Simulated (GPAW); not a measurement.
Runs of GPAW 26.7.0 on ZrSiO4 (Zircon). Symmetry: I4_1/amd, No. 141, tetragonal system. The conventional cell has a = 6.607 Å, b = 6.607 Å, c = 5.982 Å, α = 90.00°, β = 90.00°, γ = 90.00°. Zr (site symmetry -4m2) has 8 O at 2.13 to 2.27 Å as nearest neighbours. Around Si (site symmetry -4m2) lie 4 O at 1.62 Å. Around O (site symmetry m) lie 1 Si at 1.62 Å. 

```csv
task,level,potentials or basis,spin,U,cell,k mesh,smearing,maxiter,U projector left unscaled,eigensolver,convergence,data set,other keys,mesh quality,gap on the mesh (eV),pressure (GPa),moment (μB),largest force (eV/Å)
single point,PBE,"GPAW PAW data sets (gpaw-data 1.2.1), pw",off,-,"atoms moved at random, drawn with an rms of 0.05 Å",6 × 6 × 6,fermi-dirac 0.05 eV,150,-,-,-,-,-,not flagged,4.79,7.4,-,3.26
single point,PBE+D4+U,"GPAW PAW data sets (gpaw-data 1.2.1), pw","collinear, random start",Zr d U = 6.2 eV,as given,4 × 4 × 4,fermi-dirac 0.05 eV,150,no,-,-,-,-,coarse,6.29,11.6,0.00,0.28
electron localisation function,revTPSS+U,"GPAW PAW data sets (gpaw-data 1.2.1), pw",off,Zr d U = 4 eV,as given,3 × 3 × 3,improved-tetrahedron-method,60,no,davidson,default,-,"several, not listed",coarse,5.93,9.8,-,0.41
single point,PBE,"GPAW PAW data sets (gpaw-data 1.2.1), pw",off,-,as given,6 × 6 × 6,fermi-dirac 0.05 eV,150,-,-,-,-,-,not flagged,(b),(a),-,0.79
single point,C09-vdW,"JTH PAW 2.0, PBE, pw","collinear, ferromagnetic start",-,as given,3 × 3 × 3,fermi-dirac 0.05 eV,150,-,-,-,"O jth, Si jth, Zr jth",-,coarse,4.78,-,0.00,0.26
electrostatic potential,SCAN+U,"GPAW PAW data sets (gpaw-data 1.2.1), pw","collinear, ferromagnetic start",Zr d U = 3 eV,as given,3 × 3 × 3,fermi-dirac 0.05 eV,150,no,-,-,-,-,coarse,(c),4.9,0.00,0.16
```

Alike in all rows: cutoff (eV) 800.

Fill in the values left out.

(a) 7.7; (b) 4.73; (c) 6.21.

Caveats: some runs use coarse meshes; the PAW data sets were made with another functional, which shifts forces and pressure a little (some runs); an odd mesh through Γ misses points on the zone boundary, where band edges often lie (some runs); the program truncates these outside data sets (some runs).

A k mesh can miss the band edges, and the runs leave out spin-orbit coupling on Zr.

Cost: 6 timed runs behind this (inputs of 12 atoms) took 5.4 to 28 min of wall time each (median 6.6 min), on one thread of Arm Neoverse V1. For example: C09-vdW single point, 5.5 min; PBE+D4+U single point, 6.1 min; PBE single point (2 runs), 7.1 to 28 min each. Each time covers all that its run computed. The hosts were shared with other jobs, which can slow a run.
